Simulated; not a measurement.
Input of a run:

Contents of input.yaml:

```yaml
crystal:
  lattice:
    - [2.074, -5.74, 0.0]
    - [2.074, 5.74, 0.0]
    - [0.0, 0.0, 4.177]
  atoms:
    - { symbol: Sn, position: [0.12, 0.88, 0.75] }
    - { symbol: Sn, position: [0.88, 0.12, 0.25] }
    - { symbol: S, position: [0.349, 0.651, 0.75] }
    - { symbol: S, position: [0.651, 0.349, 0.25] }
hamiltonian:
  xc: revpbe
  pseudopotentials: { kind: paw }
  dispersion: d3bj
kpoints:
  mp_grid: { grid: [7, 7, 7] }
scf:
  occupations: { method: fermi_dirac, width: 0.05 }
output:
  forces: true
  stress: true
  eigenvalues: true
relax:
  f_tol: 0.01
  max_steps: 40
  cell: { stress_tol: 0.05 }
```

Potentials or basis: built-in PAW.

The run is started by

```console
$ dft run input.yaml --threads 2 --pin off --max-ram 5632MiB --backend cpu --events-out ev --progress --plain --runs-dir out
```

What does it give for the band gap on the k mesh?

0.26 eV, indirect (least direct gap 0.86 eV).

Estimate the relaxed volume.

22.82 Å³/atom.

Estimate the space group after relaxing (to 0.05 Å).

Cmcm (No. 63).

What does it give for the relaxed cell?

a = 5.958 Å, b = 5.958 Å, c = 4.037 Å, α = 90.00°, β = 90.00°, γ = 140.44°.

The path:
```tsv
step	energy change (eV)	largest force (eV/Å)	volume (Å³)
1	0.0000	0.3931	99.45
2	-0.0327	0.5543	87.55
3	-0.1170	0.1233	90.44
4	-0.1185	0.0613	93.25
5	-0.1251	0.0283	91.47
6	-0.1253	0.0065	91.26
7	-0.1253	0.0054	91.27
8	-0.1237	0.0051	91.27
```

Caveat: odd divisions of the mesh miss points on the zone boundary, where band edges often lie, so the gap on the mesh can be too wide; the plane-wave basis is chosen anew once the cell has moved, so the energies of steps on either side of that aren't comparable; spin-orbit coupling is left out, which moves the levels of the heavy elements; the PAW data sets come from PBE, with cores solved anew for the run's functional, which leaves a small shift of forces and pressure. A k mesh can miss the band edges.

Cost: the revPBE+D3(BJ) cell relaxation behind this (4 atoms in its input) took 40 s of wall time on 2 threads of Intel Xeon at 2.7 GHz, with a peak memory of 0.51 GiB. The host was shared, so the time is rough. The program was a development build.
